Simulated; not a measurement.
**Band structure of RbScS$_{2}$**

```
Rb Sc S
1.0
     1.91495    1.10560    7.55200
    -1.91495    1.10560    7.55200
     0.00000   -2.21119    7.55200
Rb Sc S
1 1 2
Direct
  0.00000 0.00000 0.00000
  0.50000 0.50000 0.50000
  0.22811 0.22811 0.22811
  0.77189 0.77189 0.77189
```

Atoms are numbered in the order listed.

Conventional cell: a = 3.830 Å, b = 3.830 Å, c = 22.656 Å, α = 90.00°, β = 90.00°, γ = 120.00°. Around Rb (atom 1) lie 6 S at 3.25 Å. Sc (atom 2) has 6 S at 2.61 Å as nearest neighbours. Around S (atom 3) lie 3 Sc at 2.61 Å.

Structure: COD 2020008, as refined from experiment and not relaxed.

All numbers below come from DFT, PBE, all-electron LAPW, scalar-relativistic.

Sampling and basis: a Γ-centred 9×9×9 k mesh, Fermi–Dirac smearing of 0.01 eV, basis error target 0.5 meV/atom, no spin polarisation.

Points in fractions of the reciprocal vectors of this cell: Γ (0, 0, 0), T (0.5, 0.5, 0.5), H2 (0.819, 0.181, 0.5), H0 (0.5, -0.181, 0.181), L (0.5, 0, 0), S0 (0.34, -0.34, 0), S2 (0.66, 0, 0.34), F (0.5, 0, 0.5). The path joins them by straight lines in the order Γ–T–H2–H0–L–Γ–S0–S2–F; legs that retrace an earlier one aren't tabulated. Energies are in eV from the top of the valence band.

(1) Metal or insulator at this level of theory?

(2) Tabulate bands 29 to 36, counted from the lowest band of the run, along the path.

## Answers

(1) An insulator or semiconductor: gap 1.74 eV, indirect from Γ to F (0.5, 0, 0.5).

(2) 
```tsv
k (1/Å)	point	band 29	band 30	band 31	band 32	band 33	band 34	band 35	band 36
0.00	Γ	-1.74	-1.74	-0.34	0.00	0.00	2.48	2.48	2.58
0.06		-1.74	-1.74	-0.39	0.00	0.00	2.48	2.48	2.61
0.12		-1.74	-1.74	-0.51	-0.02	-0.02	2.49	2.49	2.68
0.18		-1.73	-1.73	-0.68	-0.03	-0.03	2.49	2.49	2.76
0.24		-1.72	-1.72	-0.87	-0.05	-0.05	2.49	2.49	2.85
0.30		-1.72	-1.72	-1.06	-0.07	-0.07	2.50	2.50	2.91
0.36		-1.71	-1.71	-1.19	-0.08	-0.08	2.50	2.50	2.95
0.42	T	-1.71	-1.71	-1.24	-0.09	-0.09	2.50	2.50	2.97
0.57		-1.97	-1.70	-0.98	-0.35	-0.18	2.51	2.58	3.05
0.72		-2.33	-1.67	-0.89	-0.66	-0.43	2.56	2.64	3.27
0.86		-2.60	-1.66	-1.42	-0.79	-0.53	2.63	2.63	3.43
1.01		-2.77	-1.81	-1.66	-1.14	-0.66	2.60	2.75	3.47
1.16		-2.83	-2.07	-1.62	-1.41	-0.94	2.61	2.94	3.46
1.31		-2.82	-2.34	-1.58	-1.53	-1.23	2.66	3.14	3.41
1.46	H2	-2.80	-2.58	-1.67	-1.43	-1.41	2.72	3.29	3.34
1.50		-2.79	-2.58	-1.67	-1.44	-1.40	2.73	3.29	3.34
1.55		-2.78	-2.58	-1.67	-1.45	-1.39	2.73	3.30	3.34
1.59		-2.78	-2.58	-1.67	-1.46	-1.39	2.73	3.30	3.34
1.63		-2.78	-2.58	-1.67	-1.46	-1.39	2.73	3.30	3.34
1.67		-2.78	-2.58	-1.67	-1.45	-1.39	2.73	3.30	3.34
1.71		-2.79	-2.58	-1.67	-1.44	-1.40	2.73	3.29	3.34
1.75	H0	-2.80	-2.58	-1.67	-1.43	-1.41	2.72	3.29	3.34
1.84		-2.79	-2.52	-1.72	-1.42	-1.39	2.74	3.31	3.33
1.92		-2.80	-2.32	-1.75	-1.39	-1.36	2.70	3.31	3.36
2.01		-2.81	-2.06	-1.75	-1.36	-1.35	2.61	3.34	3.36
2.09		-2.84	-1.79	-1.71	-1.36	-1.33	2.45	3.37	3.38
2.18		-2.86	-1.65	-1.57	-1.38	-1.29	2.27	3.39	3.43
2.26		-2.88	-1.57	-1.47	-1.43	-1.20	2.12	3.41	3.47
2.35	L	-2.88	-1.49	-1.49	-1.45	-1.14	2.06	3.42	3.48
2.48		-2.84	-1.72	-1.51	-1.20	-1.10	2.08	3.40	3.47
2.62		-2.72	-1.94	-1.54	-0.98	-0.90	2.13	3.34	3.45
2.76		-2.54	-1.98	-1.59	-0.79	-0.63	2.23	3.23	3.39
2.89		-2.30	-1.64	-1.56	-0.56	-0.43	2.34	3.05	3.18
3.03		-2.04	-1.69	-0.90	-0.34	-0.30	2.44	2.81	2.90
3.17		-1.83	-1.73	-0.34	-0.27	-0.09	2.49	2.58	2.66
3.30	Γ	-1.74	-1.74	-0.34	0.00	0.00	2.48	2.48	2.58
3.46		-1.86	-1.73	-0.37	-0.33	-0.13	2.53	2.57	2.70
3.62		-2.11	-1.69	-1.11	-0.48	-0.35	2.64	2.66	3.04
3.78		-2.36	-1.87	-1.64	-0.90	-0.51	2.67	2.83	3.38
3.94		-2.53	-2.01	-1.76	-1.30	-0.76	2.70	3.00	3.49
4.10		-2.60	-2.02	-1.75	-1.58	-1.03	2.72	3.14	3.41
4.26		-2.60	-2.41	-1.71	-1.53	-1.25	2.73	3.25	3.39
4.42	S0	-2.78	-2.58	-1.67	-1.46	-1.38	2.73	3.30	3.33
4.46		-2.79	-2.58	-1.68	-1.46	-1.39	2.73	3.30	3.33
4.50		-2.79	-2.58	-1.68	-1.44	-1.39	2.73	3.31	3.33
4.54		-2.79	-2.58	-1.69	-1.43	-1.41	2.73	3.31	3.33
4.58		-2.79	-2.58	-1.69	-1.43	-1.41	2.73	3.31	3.33
4.62		-2.79	-2.58	-1.68	-1.44	-1.39	2.73	3.31	3.33
4.66		-2.79	-2.58	-1.68	-1.46	-1.39	2.73	3.30	3.33
4.70	S2	-2.78	-2.58	-1.67	-1.46	-1.38	2.73	3.30	3.33
4.78		-2.58	-2.57	-1.64	-1.46	-1.38	2.67	3.27	3.36
4.85		-2.57	-2.33	-1.63	-1.47	-1.33	2.53	3.29	3.38
4.92		-2.57	-2.09	-1.62	-1.45	-1.24	2.34	3.34	3.39
5.00		-2.57	-1.92	-1.61	-1.38	-1.15	2.13	3.39	3.40
5.07		-2.57	-1.85	-1.60	-1.23	-1.08	1.93	3.41	3.44
5.15		-2.57	-1.82	-1.59	-1.09	-1.03	1.79	3.41	3.46
5.22	F	-2.57	-1.82	-1.58	-1.03	-1.01	1.74	3.41	3.47
```

The run behind this (4 atoms in its input) took 1.8 min (wall time) on one thread of Arm Neoverse V1, with a peak memory of 0.77 GiB. The command was `dft run input.yaml --threads 1 --pin off --max-ram 3072MiB --backend cpu --events-out ev --progress --plain --runs-dir out`. The host was shared with other jobs. The program was a development build.
